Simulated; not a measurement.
## SrC2: the effect of functional

SrC2:

```
CELL_PARAMETERS angstrom
-2.07077 2.07077 3.40540
2.07077 -2.07077 3.40540
2.07077 2.07077 -3.40540
ATOMIC_POSITIONS crystal
Sr 0.00000 0.00000 0.00000
C 0.58800 0.58800 0.00000
C 0.41200 0.41200 0.00000
```

The cell isn't the ideal one: volume scaled by 1.02.

Alike in all runs:

| Item | Value |
| --- | --- |
| Program | unnamed code |
| Task | single point |
| Potentials or basis | built-in PAW |
| k mesh | 9 × 9 × 9 |
| Occupations | fermi-dirac, width 0.05 eV |
| Spin | no spin polarisation |

| functional | cutoff | gap on the mesh (eV) | pressure (GPa) | largest force (eV/Å) |
| --- | --- | --- | --- | --- |
| LDA | 420 eV (not typed: the program's choice for these potentials) | 1.84 | 0.8 | 5.22 |
| PBEsol | 420 eV (not typed: the program's choice for these potentials) | 1.88 | 3.2 | 5.82 |
| r2SCAN | 500 eV (not typed: the program's choice for these potentials) | ? | ? | ? |

Q: What does the run with functional r2SCAN give?

A: gap on the mesh 2.33 eV; pressure 4.1 GPa; largest force 5.15 eV/Å.

Caveats: odd divisions of the mesh miss points on the zone boundary, where band edges often lie, so the gap on the mesh can be too wide; the PAW data sets come from PBE, with cores solved anew for the run's functional, which leaves a small shift of forces and pressure; forces of over 1 eV/Å show positions far from the minimum, so gaps and moduli don't describe the material at rest.

A k mesh can miss the band edges.

Runs at the PBE level aren't shown here.

Wall-clock times with 3 atoms in the input: LDA single point, 1.7 s; PBEsol single point, 1.8 s; r2SCAN single point, 5.6 s. They ran on 2 threads of Arm Neoverse V1. Launch command: `dft run input.yaml --threads 2 --pin off --max-ram 5632MiB --backend cpu --events-out ev --progress --plain --runs-dir out`. This isn't a like-for-like benchmark. The hosts were shared, so the times are rough. The program was a development build.
